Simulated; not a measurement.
Relaxing ZnNi

The calculation used an electronic-structure code, DFT PBEsol, scalar-relativistic, plane waves, PAW. Run with 420 eV cutoff, 14×14×14 k-mesh, Gaussian smearing of 0.10 eV, no spin polarisation.

What was changed: biaxial strain in the a-b plane, c and atoms relaxed: -4.0 %.

Command:

```bash
dft run input.yaml --threads 1 --pin off --max-ram 1331MiB --backend cpu --events-out ev --progress --plain --runs-dir out
```

Input:

```yaml
crystal:
  lattice:
    - [2.7279775408, 0.0, 0.0]
    - [0.0, 2.7279775408, 0.0]
    - [0.0, 0.0, 2.9098427102]
  atoms:
    - { symbol: Zn, position: [0.5, 0.5, 0.5] }
    - { symbol: Ni, position: [0.0, 0.0, 0.0] }
basis:
  ecutwfc: 420
kpoints:
  mp_grid: { grid: [14, 14, 14] }
hamiltonian:
  xc: pbesol
scf:
  occupations: { method: gaussian, width: 0.1 }
output:
  forces: true
  stress: true
  eigenvalues: true
relax:
  adjacent_minimum: "off"
  f_tol: 0.008
  max_steps: 40
  cell: { stress_tol: 0.015, fix: [a, b, gamma] }
```

F is the free energy. Steps run on the plane waves of an earlier cell, but the last one, and at times one on the way, on a freshly chosen basis, so a repeated geometry can differ a little in energy. The held parts of the cell keep their stress, so P needn't end at zero.

Steps:

```tsv
step	F − F(1) (eV)	largest force component (eV/Å)	V (Å³/atom)	P (GPa)
1	0.0000	0.000	10.827	11.41
2	-0.0317	0.000	11.065	6.73
3	-0.0570	0.000	11.541	-1.18
4	-0.0570	0.000	11.547	-1.28
5	-0.0587	0.000	11.547	-1.22
6	-0.0587	0.000	11.558	-1.38
7	-0.0587	0.000	11.558	-1.38
```

Relaxed structure:

```cif
data_structure
_symmetry_space_group_name_H-M 'P 1'
_symmetry_Int_Tables_number 1
_cell_length_a 2.7280
_cell_length_b 2.7280
_cell_length_c 3.1063
_cell_angle_alpha 90.000
_cell_angle_beta 90.000
_cell_angle_gamma 90.000
_cell_volume 23.12
loop_
_atom_site_label
_atom_site_type_symbol
_atom_site_fract_x
_atom_site_fract_y
_atom_site_fract_z
_atom_site_occupancy
Zn1 Zn 0.50000 0.50000 0.50000 1
Ni1 Ni 0.00000 0.00000 0.00000 1
```

It takes space group P4/mmm (No. 123, tetragonal). Conventional cell: a = 2.728 Å, b = 2.728 Å, c = 3.106 Å, α = 90.00°, β = 90.00°, γ = 90.00°. Zn (site symmetry 4/mmm) has 8 Ni at 2.48 Å and 4 Zn at 2.73 Å as nearest neighbours. Ni (site symmetry 4/mmm) has 8 Zn at 2.48 Å and 4 Ni at 2.73 Å as nearest neighbours.

The run converged. The run took of the order of 70 core-seconds.